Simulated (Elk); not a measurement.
## CsAu under changes of volume

One of the cells (38.600 Å³/atom); the others are scaled copies at fixed shape and fractional positions:

```
CELL_PARAMETERS angstrom
4.25800 0.00000 0.00000
0.00000 4.25800 0.00000
0.00000 0.00000 4.25800
ATOMIC_POSITIONS crystal
Au 0.00000 0.00000 0.00000
Cs 0.50000 0.50000 0.50000
```

| Item | Value |
| --- | --- |
| Program | Elk 11.2.3 (patched build) |
| Functional | LDA |
| Potentials or basis | APW+lo converged |
| rgkmax | 10 |
| k mesh | 6 × 6 × 6 |
| Occupations | fermi-dirac, width 0.05 eV |
| Spin | no spin polarisation |

```tsv
volume (Å³/atom)	energy over the lowest point (meV/atom)	gap on the mesh (eV)
36.284	0.00	0.81
37.056	7.88	0.84
37.828	16.87	0.87
38.600	?	?
39.372	37.58	0.92
40.144	49.08	0.95
40.916	61.14	0.97
```

**Question.** What does the run at 38.600 Å³/atom give?

**Answer.** Energy over the lowest point 26.84 meV/atom; gap on the mesh 0.90 eV.

Worked out: A Birch-Murnaghan fit of order 3 (a polynomial in V^(-2/3)) to the other rows has no minimum within the range. It gives 26.82 meV/atom at 38.600 Å³/atom, against the run's 26.84. A straight line through the other rows of the gap, of slope 1.34 eV per unit of ln V, gives 0.89 eV, against the run's 0.90.

Energies are extrapolated to zero smearing.

Caveats: spin-orbit coupling is left out, which moves the levels of the heavy elements.

A mesh can miss the band edges.

Run times: 7 timed runs behind this (LDA equation of state; inputs of 2 atoms) took 39 to 46 s of wall time each (median 44 s), on 2 threads of Arm Neoverse V1. Launch command: `OMP_NUM_THREADS=2 elk`. The hosts were shared with other jobs, which can slow a run.
